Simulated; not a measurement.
# Calculated ¹⁷O NMR of the central transition for Y2Ge2O7

Cell: a Materials Project structure (computed, not necessarily an observed phase), taken as it stands.

Space group Fd-3m:1 (No. 227); a = 9.9202 Å.

| site | Wyckoff | site symmetry | x | y | z |
| --- | --- | --- | --- | --- | --- |
| Y | 16d | .-3m | 0.3750 | 0.1250 | 0.8750 |
| Ge | 16c | .-3m | 0.6250 | 0.6250 | 0.1250 |
| O9 | 48f | 2.mm | 0.7016 | 0.5000 | 0.0000 |
| O13 | 8b | -43m | 0.0000 | 0.0000 | 0.5000 |

One atom of each set is listed; the run and its k-mesh use a cell of 22 atoms with edges of 7.01, 7.01, 7.01 Å.

The numbers come from a DFT calculation (r2SCAN, plane waves and PAW, scalar-relativistic, 500 eV cutoff, Γ-centred 4×4×4 k-points, Fermi–Dirac smearing 0.02 eV).

¹⁷O has I = 5/2 and Q = -25.58 mb (Pyykkö 2018); at 21.1 T its Larmor frequency is ν₀ = 121.8 MHz. Only the quadrupole interaction is simulated: positions count from each site's isotropic chemical shift, and J coupling is left out, as are shift anisotropy and dipolar coupling, which fast spinning averages.

Simulated pattern of one O site (fast magic-angle spinning, Gaussian broadening 0.1 kHz):

```
offset (kHz)  height
      -2.879       0
      -2.800       0
      -2.722       4
      -2.644       9
      -2.566      15
      -2.487      18
      -2.409      18
      -2.331      19
      -2.253      20
      -2.174      20
      -2.096      21
      -2.018      22
      -1.940      23
      -1.861      25
      -1.783      26
      -1.705      28
      -1.627      31
      -1.548      46
      -1.470      75
      -1.392      98
      -1.314     100
      -1.235      96
      -1.157      77
      -1.079      63
      -1.001      54
      -0.922      49
      -0.844      45
      -0.766      42
      -0.688      39
      -0.609      37
      -0.531      35
      -0.453      33
      -0.375      31
      -0.296      30
      -0.218      29
      -0.140      28
      -0.062      24
       0.017       9
       0.095       1
       0.173       0
```

Task: Which |C_Q| and η does the pattern imply?

Result: The pattern spans 2.72 kHz before broadening and its centre of gravity is at -1.22 kHz, which fixes P_Q; the places of the horns and steps fix η. That gives P_Q = 4.97 MHz, |C_Q| = 4.41 MHz and η = 0.90, the values that the calculation gives site O9 (2 Ge at 1.91 Å, angle 133°; also 2 Y at 2.46 Å). The other sites have |C_Q| = 0 MHz. The sign of C_Q can't be read from the pattern.

The run took 99 s of wall time (100 s of CPU time) and 1.3 GiB at its peak, on 1 thread of Arm Neoverse N1 (aarch64; 8 cores open to the job, memory cap 2.5 GiB, no GPU), a shared host with a load of 0.9 a core.
